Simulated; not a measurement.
# HCl: what symmetry allows forces and stress to be

```xyz
4
Lattice="3.1370 -2.4224 0.0000 3.1370 2.4224 0.0000 0.0000 0.0000 5.4834" Properties=species:S:1:pos:R:3 pbc="T T T"
H     3.1370   -2.0515    4.5764
H     3.1370    2.0515    1.8347
Cl    3.1370   -1.2199   -0.0251
Cl    3.1370    1.2199    2.7166
```

Computed with DFT PBE, scalar-relativistic, plane waves, PAW.

Settings: cutoff 420 eV, Γ-centred mesh 6×6×4 on the computed 4-atom cell, Gaussian smearing of 0.02 eV; no spin polarisation.

This distorted cell has space group Cmc2_1, with 4 operations.

Problem. Without a calculation: in which directions can each atom feel a force?

Solution. A force must be left unchanged by every operation that keeps its atom in place, so it lies in the space that those operations leave fixed. Atoms that the group maps onto each other feel forces of one size.
```tsv
atom	site symmetry	operations at the site	equivalent to atom	allowed force (Cartesian)
H1	m..	2	1	in the plane normal to (1.00, 0.00, 0.00)
H2	m..	2	1	in the plane normal to (1.00, 0.00, 0.00)
Cl3	m..	2	3	in the plane normal to (1.00, 0.00, 0.00)
Cl4	m..	2	3	in the plane normal to (1.00, 0.00, 0.00)
```

That leaves 4 independent force components of 12, tied by 1 condition that the forces sum to zero, so 3 remain. A relaxation in this cell that keeps the symmetry moves the atoms in these directions alone.

Problem. And the stress tensor?

Solution. It must be invariant under the point group, which leaves 3 independent components: yz, xz, xy vanish.

Problem. Do the computed values obey this?

Solution. Yes. Forces (eV/Å):
```
H1   0.000 -2.219 -2.358
H2   0.000  2.219 -2.358
Cl3  0.000  2.213  2.358
Cl4  0.000 -2.213  2.358
```

Stress (GPa, compression positive, xx yy zz yz xz xy): 0.61 7.81 8.55 0.00 0.00 0.00. The program imposes the same operations on density, forces and stress, so this confirms the analysis and is no independent test of the calculation.

The cell holds molecules, and where no dispersion correction was added their binding is poorly described.

Run time: the PBE single point behind this (4 atoms in its input) took 8.8 s of wall time on one thread (processor not recorded). Command: `dft run input.yaml --threads 1 --pin off --max-ram 1331MiB --backend cpu --events-out ev --progress --plain --runs-dir out`. The program was a development build.
